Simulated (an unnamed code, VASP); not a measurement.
## MgO2: VASP beside the unnamed code

INCAR

```
PREC     = Accurate       # precision mode
ENCUT    = 520            # plane-wave cutoff, eV
EDIFF    = 1E-6           # SCF threshold, eV
ISMEAR   = 0              # smearing method
SIGMA    = 0.1            # smearing width, eV
LREAL    = F              # projectors in reciprocal space
LASPH    = T              # aspherical terms in the spheres
NELM     = 100            # most SCF steps
ALGO     = Normal         # electronic algorithm
ISIF     = 2              # what is computed and relaxed
LWAVE    = F              # write WAVECAR
LCHARG   = F              # write CHGCAR
GGA      = PE             # functional
NBANDS   = 40             # bands
```

The input KPOINTS:

```
Automatic mesh
0
Gamma
  4 4 4
```

File POSCAR:

```
MgO2
1.0
    4.8286124700      0.0000000000      0.0000000000
    0.0000000000      4.8286124700      0.0000000000
    0.0000000000      0.0000000000      4.8286124700
Mg O
4 8
Direct
    0.0000000000      0.5000000000      0.5000000000
    0.5000000000      0.5000000000      0.0000000000
    0.5000000000      0.0000000000      0.5000000000
    0.0000000000      0.0000000000      0.0000000000
    0.4105755600      0.0894244400      0.9105755600
    0.0894244400      0.9105755600      0.4105755600
    0.9105755600      0.4105755600      0.0894244400
    0.5894244400      0.5894244400      0.5894244400
    0.4105755600      0.4105755600      0.4105755600
    0.0894244400      0.5894244400      0.9105755600
    0.9105755600      0.0894244400      0.5894244400
    0.5894244400      0.9105755600      0.0894244400
```

Input for the unnamed code:

```yaml
crystal:
  lattice:
    - [4.82861247, 0.0, 0.0]
    - [0.0, 4.82861247, 0.0]
    - [0.0, 0.0, 4.82861247]
  atoms:
    - { symbol: Mg, position: [0.0, 0.5, 0.5] }
    - { symbol: Mg, position: [0.5, 0.5, 0.0] }
    - { symbol: Mg, position: [0.5, 0.0, 0.5] }
    - { symbol: Mg, position: [0.0, 0.0, 0.0] }
    - { symbol: O, position: [0.41057556, 0.08942444, 0.91057556] }
    - { symbol: O, position: [0.08942444, 0.91057556, 0.41057556] }
    - { symbol: O, position: [0.91057556, 0.41057556, 0.08942444] }
    - { symbol: O, position: [0.58942444, 0.58942444, 0.58942444] }
    - { symbol: O, position: [0.41057556, 0.41057556, 0.41057556] }
    - { symbol: O, position: [0.08942444, 0.58942444, 0.91057556] }
    - { symbol: O, position: [0.91057556, 0.08942444, 0.58942444] }
    - { symbol: O, position: [0.58942444, 0.91057556, 0.08942444] }
basis:
  ecutwfc: 420
kpoints:
  mp_grid: { grid: [4, 4, 4] }
hamiltonian:
  xc: pbe
scf:
  occupations: { method: gaussian, width: 0.1 }
output:
  forces: true
  stress: true
  eigenvalues: true
```

The cell is a database's computed one.

Alike in both runs: task single point; functional PBE; k mesh 4 × 4 × 4; occupations gaussian, width 0.1 eV; no spin polarisation.

|  | VASP | unnamed code |
| --- | --- | --- |
| version | VASP 6.6.1 | unnamed code |
| potentials or method | VASP PAW PBE potentials, release 64 (Mg, O) | scalar-relativistic, plane waves, PAW |
| plane-wave cutoff (eV) | 520 | 420 |
| valence electrons in the cell | 56 | 88 |

```tsv
	VASP	unnamed code	unnamed code less VASP
gap on the k mesh at the Fermi level (eV)	3.94	3.97	+0.029
least direct gap on the mesh (eV)	4.13	4.16	+0.030
pressure (GPa)	5.3	5.6	+0.28
rms of the force components (eV/Å)	0.041	0.038	-0.0023
```

Atom by atom the forces differ by 0.079 eV/Å (rms over components). With one functional, cell and mesh, what is left measures potentials, basis and numerics. The two sets of potentials don't hold the same shells in valence.

A k mesh can miss the band edges. PBE gaps usually lie below the measured ones, often by a third to a half.

Cost of the runs:

|  | VASP | unnamed code |
| --- | --- | --- |
| wall time | not given | 1.6 s |
| run on | 1 core | 4 threads |
| processor | Intel Xeon Platinum 8259CL (Skylake/Cascade Lake) | Arm Neoverse V1 |
| launch command | `mpirun -np 1 vasp_std > vasp.out` | `dft run input.yaml --threads 4 --pin off --max-ram 10240MiB --backend cpu --events-out ev --progress --plain --runs-dir out` |

Each time is that of a single run on a host shared with other jobs, which can slow it. A time includes anything else that the run computed. The unnamed code was a development build.
